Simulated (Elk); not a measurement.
# Density of states of SmO

```
Sm O
1.0
     0.00000    2.51600    2.51600
     2.51600    0.00000    2.51600
     2.51600    2.51600    0.00000
Sm O
1 1
Cartesian
  0.0000 0.0000 0.0000
  2.5160 2.5160 2.5160
```

The cell comes from COD entry 4124663, which wasn't checked; take it as a given geometry. It differs from other determinations.

Where the f shell is localised, expect the real compound to differ from this run without U.

Runs of this kind can end on a higher state of the open shell or of the magnetic order, so this needn't be the ground state of the method.

Spin–orbit coupling is left out, though it moves levels of the heavy atoms by tenths of an eV or more.

These are results of DFT, PBE, all-electron APW+lo, Dirac cores, scalar-relativistic bands in Elk 11.2.3 with local patches, not measurements.

Sampling and basis: a Γ-centred 10×10×10 k mesh, Fermi–Dirac smearing of 0.0544 eV, R·Kmax = 8 on the mean sphere radius, lmax = 10, spin-polarised from start moments Sm1 up, ending with a cell moment of 5.93 μB; no run of a second program bears this one out, and levels, gaps and moments can depend on Elk's basis and start.

(1) Which of the resolved shells contributes most within 0.3 eV of the Fermi level?

(2) Where is the centre of the filled Sm f states between -15 eV and the top of the filled states?

(3) Tabulate the density of states.

Results:

(1) Sm f, with 94 % of all states there; Sm d follows with 2 %.

(2) -0.46 eV from the Fermi level.

(3) States per eV and cell, averaged over 0.6 eV, from -6.7 to 6.4 eV, with energies (bin centres) from the Fermi level; empty bins are left out. The partial columns, the largest 5 alone, are parts inside the muffin-tin spheres by angular momentum, or the part between the spheres (interstitial), summed over atoms of an element and both spins.
```csv
E (eV),spin-up,spin-down,Sm f,interstitial,O p,Sm d,Sm p
-6.5,0.02,0.00,0.00,0.01,0.01,0.00,0.00
-5.9,0.47,0.18,0.01,0.23,0.33,0.04,0.01
-5.3,1.19,1.16,0.03,0.70,1.35,0.16,0.03
-4.8,1.88,1.74,0.06,0.92,2.25,0.25,0.10
-4.2,1.61,1.91,0.09,0.83,2.28,0.13,0.18
-3.6,0.02,0.19,0.00,0.05,0.15,0.00,0.02
-1.9,0.01,0.00,0.00,0.00,0.00,0.00,0.00
-1.3,0.19,0.00,0.06,0.07,0.00,0.06,0.00
-0.7,3.90,0.00,3.46,0.28,0.01,0.14,0.01
-0.1,7.19,0.07,6.89,0.22,0.06,0.08,0.01
0.5,1.14,0.18,1.00,0.15,0.04,0.12,0.00
1.0,0.45,0.30,0.18,0.26,0.05,0.23,0.00
1.6,0.69,0.59,0.24,0.47,0.12,0.41,0.01
2.2,0.56,0.55,0.20,0.41,0.13,0.33,0.01
2.8,0.62,0.98,0.54,0.49,0.11,0.36,0.03
3.3,0.92,5.63,4.90,0.78,0.17,0.56,0.04
3.9,0.63,5.65,5.14,0.44,0.16,0.46,0.02
4.5,0.80,1.21,0.57,0.48,0.12,0.74,0.03
5.1,1.19,0.97,0.24,0.60,0.13,1.05,0.04
5.7,0.75,0.87,0.08,0.44,0.09,0.92,0.03
6.2,0.59,1.16,0.06,0.44,0.11,1.05,0.03
```

The Elk run behind this (2 atoms in its input) took 2.4 min (wall time) on one thread (processor not recorded).
